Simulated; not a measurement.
**CoAs: input and output**

Input file of the program:

```yaml
crystal:
  lattice:
    - [5.320119, 0.0, 0.0]
    - [0.0, 5.905707, 0.0]
    - [0.0, 0.0, 3.511015]
  atoms:
    - { symbol: Co, position: [0.002, 0.2002, 0.25] }
    - { symbol: Co, position: [0.998, 0.7998, 0.75] }
    - { symbol: Co, position: [0.502, 0.2998, 0.25] }
    - { symbol: Co, position: [0.498, 0.7002, 0.75] }
    - { symbol: As, position: [0.1996, 0.5867, 0.25] }
    - { symbol: As, position: [0.8004, 0.4133, 0.75] }
    - { symbol: As, position: [0.6996, 0.9133, 0.25] }
    - { symbol: As, position: [0.3004, 0.0867, 0.75] }
  symmetry: { tolerance: 0.0003 }
kpoints:
  mp_grid: { grid: [5, 5, 7], shift: [0, 0, 0] }
  band_path:
    path:
      - [0.0, 0.0, 0.0]
      - [0.5, 0.0, 0.0]
      - [0.5, 0.0, 0.5]
      - [0.0, 0.0, 0.5]
      - [0.0, 0.0, 0.0]
      - [0.0, -0.5, 0.0]
      - [0.5, -0.5, 0.0]
      - [0.5, -0.5, 0.5]
      - [0.0, -0.5, 0.5]
      - [0.0, -0.5, 0.0]
      - [0.5, 0.0, 0.0]
    npoints: 6
magnetization:
  spin_polarized: false
scf:
  occupations: { method: gaussian, width: 0.0142 }
  lower_state_search: "off"
  max_iter: 200
hamiltonian:
  pseudopotentials: { kind: paw }
  xc: pbesol
basis:
  ecutwfc: 420
  fft_grid_basis: typed
output:
  forces: true
  stress: true
  eigenvalues: true
  bader: true
  populations: true
  elf: true
  write_potential: true
  volumetric_format: npy
  dos:
    e_range: [-12, 8]
    de: 0.05
    projected: { site_lists: { As: [As], Co: [Co] } }
checkpoint:
  read: saved_state
```

The saved state is an earlier solution for the same cell, perhaps on another mesh. 

Parts of the output:

```
Pseudopotentials: kind: paw
Pseudopotential: Co, paw, valence charge 17, recommended cutoff 420 eV (normal), Co.paw
Pseudopotential: As, paw, valence charge 15, recommended cutoff 420 eV (normal), As.paw
Functional definition: PBEsol
  exchange = pbesol_x
  correlation = pbesol_c
Crystal: 8 atoms, lattice volume = 110.313 Å³
Basis set: ecut = 420 eV, 2161 PW (Γ), exchange–correlation on 72×80×48 points (8 copies of the dense FFT grid, shifted against one another)
Bands: 77, of which v1, the nominal top of the filled ones, is band 64 counted from 1 (63 counted from 0)
Symmetry: 8 space group operations
Space group: Pnma (ITA 62), of the structure as read, at distance tolerance 1.4e-3 Å
k-points: 36 of 175
Initial density: read from a saved state, or passed on in memory by an earlier SCF of this step, an earlier step, the calling program or the single point that the run made first
Functional: x = pbesol(κ = 0.804, μ = 0.1235), c = pbesol(β = 0.046)
Free energy (F): -39626.7015 eV
Harris-Foulkes:  -39626.7015 eV  (|F-HF|=4.10e-9)
Internal energy: -39626.7011 eV  (E = F + TS)
E sigma→0 (E₀):  -39626.7013 eV
Entropy (-TS):   -0.0005 eV (-0.057 meV/atom)
Fermi energy:    16.1578 eV
--- Per-component energies (eV) ---
  E_band       = -1758.6140
  E_kinetic    = 2235.3911
  E_local      = -18119.2019  (includes V_loc(G=0)·N_el)
  E_nonlocal   = -826.0551
  E_hartree    = 8571.5007
  E_xc         = -946.5581
  E_vxc        = -1136.5683  (∫ρ·V_xc dr)
  E_paw        = -13120.2087  (= ΣΔE_a)
  E_vpaw       = -1055.1812  (= ΣTr[D̂ρ^β])
  E_aug_tail   = 0.0002  (compensation charges beyond the density's cutoff)
  E_ewald      = -17426.1886
  E_core_change = 4.6194  (= ΣΔE_core)
  E_smearing   = -0.0005  (= −TS)
--- Forces (eV/Å), atoms counted from 1 ---
  atom   1  Co    -0.1172    -0.0759     0.0000
  atom   2  Co     0.1172     0.0759     0.0000
  atom   3  Co    -0.1172     0.0759     0.0000
  atom   4  Co     0.1172    -0.0759     0.0000
  atom   5  As     0.1624     0.0214     0.0000
  atom   6  As    -0.1624    -0.0214     0.0000
  atom   7  As     0.1624    -0.0214     0.0000
  atom   8  As    -0.1624     0.0214     0.0000
--- Stress (GPa, compression-positive) ---
      -10.5561       0.0000       0.0000
        0.0000     -11.3719       0.0000
        0.0000       0.0000     -11.0255
  P = ⅓ Tr σ = -10.9845 GPa (-109.845 kbar)
```

Origin: a database entry at a rescaled volume. Caveats: no spin polarisation, so a magnetic state may lie lower; atoms or cell far from equilibrium.

Run time: the run behind this (8 atoms in its input) took 2.2 min of wall time on one thread (processor not recorded). The program was a development build.
